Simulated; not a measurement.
Geometry optimisation: input, command and trajectory.

```yaml
crystal:
  lattice:
    - [0.0, 3.8981297582, 3.8981297582]
    - [3.8981297582, 0.0, 3.8981297582]
    - [3.8981297582, 3.8981297582, 0.0]
  atoms:
    - { symbol: Ba, position: [0.25, 0.25, 0.25] }
    - { symbol: Ba, position: [0.75, 0.75, 0.75] }
    - { symbol: Fe, position: [0.0, 0.0, 0.0], spin: 4.13 }
    - { symbol: Re, position: [0.5, 0.5, 0.5], spin: -0.65 }
    - { symbol: O, position: [0.7444757394, 0.2555242606, 0.7444757394] }
    - { symbol: O, position: [0.2555242606, 0.7444757394, 0.2555242606] }
    - { symbol: O, position: [0.2555242606, 0.7444757394, 0.7444757394] }
    - { symbol: O, position: [0.2555242606, 0.2555242606, 0.7444757394] }
    - { symbol: O, position: [0.7444757394, 0.2555242606, 0.2555242606] }
    - { symbol: O, position: [0.7444757394, 0.7444757394, 0.2555242606] }
basis:
  ecutwfc: 420
kpoints:
  mp_grid: { grid: [8, 8, 8] }
hamiltonian:
  xc: pbe
  hubbard: { sites: [{ species: Fe, l: d, u_eff: 5.3 }] }
scf:
  occupations: { method: gaussian, width: 0.1 }
output:
  forces: true
  stress: true
  eigenvalues: true
  populations: true
magnetization:
  spin_polarized: true
relax:
  adjacent_minimum: "off"
  f_tol: 0.01
  max_steps: 30
```

```bash
dft run input.yaml --threads 2 --pin off --max-ram 5120MiB --backend cpu --events-out ev --progress --plain --runs-dir out
```

All numbers below come from DFT PBE+U, scalar-relativistic, plane waves, PAW.

The volume is held at 0.88 times that of the relaxed cell.

Of 4 frames 3 are shown, positions in Å and forces in eV/Å; the SCF threshold varies from step to step.

```xyz
10
Lattice="0.0000 3.8981 3.8981 3.8981 0.0000 3.8981 3.8981 3.8981 0.0000" Properties=species:S:1:pos:R:3:forces:R:3 pbc="T T T" step=1 free_energy_over_end_meV_per_atom=0.74
Ba    1.9491    1.9491    1.9491    0.0000    0.0000    0.0000
Ba    5.8472    5.8472    5.8472    0.0000    0.0000    0.0000
Fe    0.0000    0.0000    0.0000    0.0000    0.0000    0.0000
Re    3.8981    3.8981    3.8981    0.0000    0.0000    0.0000
O     3.8981    5.8041    3.8981    0.0000    0.3040    0.0000
O     3.8981    1.9921    3.8981    0.0000   -0.3040    0.0000
O     5.8041    3.8981    3.8981    0.3040    0.0000    0.0000
O     3.8981    3.8981    1.9921    0.0000    0.0000   -0.3040
O     1.9921    3.8981    3.8981   -0.3040    0.0000    0.0000
O     3.8981    3.8981    5.8041    0.0000    0.0000    0.3040
10
Lattice="0.0000 3.8981 3.8981 3.8981 0.0000 3.8981 3.8981 3.8981 0.0000" Properties=species:S:1:pos:R:3:forces:R:3 pbc="T T T" step=2 free_energy_over_end_meV_per_atom=0.06
Ba    1.9491    1.9491    1.9491    0.0000    0.0000    0.0000
Ba    5.8472    5.8472    5.8472    0.0000    0.0000    0.0000
Fe    0.0000    0.0000    0.0000    0.0000    0.0000    0.0000
Re    3.8981    3.8981    3.8981    0.0000    0.0000    0.0000
O     3.8981    5.8099    3.8981    0.0000    0.0879    0.0000
O     3.8981    1.9864    3.8981    0.0000   -0.0879    0.0000
O     5.8099    3.8981    3.8981    0.0879    0.0000    0.0000
O     3.8981    3.8981    1.9864    0.0000    0.0000   -0.0879
O     1.9864    3.8981    3.8981   -0.0879    0.0000    0.0000
O     3.8981    3.8981    5.8099    0.0000    0.0000    0.0879
10
Lattice="0.0000 3.8981 3.8981 3.8981 0.0000 3.8981 3.8981 3.8981 0.0000" Properties=species:S:1:pos:R:3:forces:R:3 pbc="T T T" step=4 free_energy_over_end_meV_per_atom=0.00
Ba    1.9491    1.9491    1.9491    0.0000    0.0000    0.0000
Ba    5.8472    5.8472    5.8472    0.0000    0.0000    0.0000
Fe    0.0000    0.0000    0.0000    0.0000    0.0000    0.0000
Re    3.8981    3.8981    3.8981    0.0000    0.0000    0.0000
O     3.8981    5.8123    3.8981    0.0000   -0.0004    0.0000
O     3.8981    1.9840    3.8981    0.0000    0.0004    0.0000
O     5.8123    3.8981    3.8981   -0.0004    0.0000    0.0000
O     3.8981    3.8981    1.9840    0.0000    0.0000    0.0004
O     1.9840    3.8981    3.8981    0.0004    0.0000    0.0000
O     3.8981    3.8981    5.8123    0.0000    0.0000   -0.0004
```

Time: 66 s on 2 threads of Arm Neoverse V1, with other jobs on the host, peak memory 0.78 GiB.

The state reached may not be the lowest one. Spin-orbit coupling is left out, which matters for the bands of heavy elements.